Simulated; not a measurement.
**RhPb: competing structures**

These are results of DFT PBE, scalar-relativistic, plane waves, PAW, not measurements. Settings: cutoff 420 eV, Γ-centred meshes no coarser than 0.19 Å⁻¹ for metals and 0.3 Å⁻¹ for insulators (2π included), Gaussian smearing.

These are static lattice energies at zero pressure. The comparison covers the computed candidates alone. For metals, differences of a few meV/atom aren't resolved. Spin–orbit coupling is left out. No run is spin-polarised.

```json
{"#": "1", "started from": "database cell", "space group": "P6/mmm (No. 191)", "atoms": "6", "V (Å³/atom)": "21.6", "ΔE (meV/atom)": "0", "gap on mesh (eV)": "0.00", "rattle test": "-"}
{"#": "2", "started from": "caesium chloride type", "space group": "Pm-3m (No. 221)", "atoms": "2", "V (Å³/atom)": "19.3", "ΔE (meV/atom)": "203", "gap on mesh (eV)": "0.00", "rattle test": "returns"}
{"#": "3", "started from": "NaTl (B32) type", "space group": "Fd-3m (No. 227)", "atoms": "4", "V (Å³/atom)": "20.2", "ΔE (meV/atom)": "428", "gap on mesh (eV)": "0.00", "rattle test": "-"}
```

The lowest structure: Space group P6/mmm (No. 191), hexagonal, a = 5.753 Å, c = 4.515 Å. Around Rh lie 6 Pb at 2.80–2.88 Å and 4 Rh at 2.88 Å; Pb on Wyckoff site d (2 atoms of the primitive cell) has 6 Rh at 2.80 Å and 3 Pb at 3.32 Å; Pb on Wyckoff site a (1 atom of the primitive cell) is coordinated by 6 Rh at 2.88 Å. Its energy against the elements is -0.07 eV/atom. The zero of energy is the lowest elemental structures computed at the same level; no fitted shifts are applied.

```cif
data_structure
_symmetry_space_group_name_H-M 'P6/mmm'
_symmetry_Int_Tables_number 191
_cell_length_a 5.7529
_cell_length_b 5.7529
_cell_length_c 4.5145
_cell_angle_alpha 90.000
_cell_angle_beta 90.000
_cell_angle_gamma 120.000
_cell_volume 129.40
loop_
_atom_site_label
_atom_site_type_symbol
_atom_site_symmetry_multiplicity
_atom_site_Wyckoff_symbol
_atom_site_fract_x
_atom_site_fract_y
_atom_site_fract_z
_atom_site_occupancy
Rh1 Rh 3 f 0.50000 0.00000 0.00000 1
Pb1 Pb 2 d 0.33333 0.66667 0.50000 1
Pb2 Pb 1 a 0.00000 0.00000 0.00000 1
```

The second: Space group Pm-3m (No. 221), cubic, a = 3.380 Å. Rh is coordinated by 8 Pb at 2.93 Å and 6 Rh at 3.38 Å; Pb has 8 Rh at 2.93 Å and 6 Pb at 3.38 Å.

**Question.** Which structure would take over first under pressure, if all were incompressible?

**Answer.** Number 2, Pm-3m (No. 221), has the least ΔE/ΔV: 203 meV/atom over 21.57 − 19.31 Å³/atom, about 14 GPa. This crude estimate ignores compression.

Cost: 8 of the runs behind this needed 2.7 to 74 s of wall time each (median 20 s), on 1 to 4 threads of Arm Neoverse V1 or Intel Xeon 6975P-C (Granite Rapids), where recorded. Launch command of the longest: `dft run input.yaml --threads 1 --pin off --max-ram 2560MiB --backend cpu --events-out ev --progress --plain --runs-dir out`. Some hosts were shared, so the times are rough. The program was a development build.
